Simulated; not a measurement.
Runs of the program on TiSeS. The structure is trigonal, space group P3m1 (No. 156). Conventional cell: a = 3.488 Å, b = 3.488 Å, c = 6.182 Å, α = 90.00°, β = 90.00°, γ = 120.00°. Around Se (site symmetry 3m) lie 3 Ti at 2.57 Å. Ti (site symmetry 3m) has 3 S at 2.41 Å and 3 Se at 2.57 Å as nearest neighbours. Around S (site symmetry 3m) lie 3 Ti at 2.41 Å. The cell comes from a database or a generator and needn't be the stable form of this composition.

```csv
potentials or basis,cutoff (eV),basis error allowed,pressure (GPa),largest force (eV/Å)
"all-electron LAPW, non-relativistic",245,0.002 eV/atom,-2.5,(a)
all-electron PAW datasets made for the crystal,320,-,-2.8,0.15
"all-electron LAPW, inner shells corrected to Dirac's equation",245,0.002 eV/atom,-2.8,0.15
"all-electron LAPW, scalar-relativistic",245,0.002 eV/atom,-2.8,0.15
```

Alike in all rows: task band structure; level PBEsol; no spin polarisation; cell as given; k mesh 9 × 9 × 5; smearing fermi-dirac 0.05 eV.

Question: Estimate the missing entries.

Answer: (a) 0.19.

Caveats: this functional lacks dispersion, which binds the layers, so the pressure and a relaxed spacing across them are unreliable; relativity is left out, which matters for the heavier elements (some runs).

Not every run made on this cell is shown here.

Timing: 4 timed runs behind this (PBEsol band structure; inputs of 3 atoms) took 38 to 55 s of wall time each, on 2 threads of Arm Neoverse N1. Launch command: `dft run input.yaml --threads 2 --pin off --max-ram 8192MiB --backend cpu --events-out ev --progress --plain --runs-dir out`. The hosts were shared, so the times are rough. The program was a development build.
